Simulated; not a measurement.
MgO, DFT, r2SCAN, PAW with the program's default frozen-core files, scalar-relativistic, run on 1 thread of Arm Neoverse V1 on a shared host.

Structure: COD 9006462, as refined from experiment and not relaxed. It was measured hot, at 1305 K.

Command: `dft run input.yaml --threads 1 --pin off --max-ram 2048MiB --backend cpu --events-out ev --progress --plain --runs-dir out`

```yaml
crystal:
  lattice:
    - [0.0, 2.13515, 2.13515]
    - [2.13515, 0.0, 2.13515]
    - [2.13515, 2.13515, 0.0]
  atoms:
    - { symbol: Mg, position: [0.0, 0.0, 0.0] }
    - { symbol: O, position: [0.5, 0.5, 0.5] }
kpoints:
  mp_grid: { grid: [11, 11, 11] }
  band_path:
    path:
      - [0.0, 0.0, 0.0]
      - [0.5, 0.0, 0.5]
      - [0.625, 0.25, 0.625]
      - [0.375, 0.375, 0.75]
      - [0.0, 0.0, 0.0]
      - [0.5, 0.5, 0.5]
      - [0.5, 0.25, 0.75]
      - [0.5, 0.0, 0.5]
    npoints: 5
scf:
  occupations: { method: fermi_dirac, width: 0.01 }
hamiltonian:
  xc: r2scan
  pseudopotentials: { kind: paw }
output:
  forces: true
  stress: true
  eigenvalues: true
  efg: { contact_densities: true }
```

(1) How large is the problem that the program sets up?

(2) About how long does it take, and how much memory does it use?

(3) And the same cell and mesh by all-electron LAPW, asked for forces, stress, eigenvalues and the same band path, on the same hardware?

Answers

(1) 56 irreducible k-points, 531 plane waves at Γ, 12 bands.

(2) 4.5 s of wall time for 6 SCF iterations, with a peak of 0.34 GiB. Times on shared machines scatter by tens of per cent.

(3) 9.3 s, peak memory 0.31 GiB.
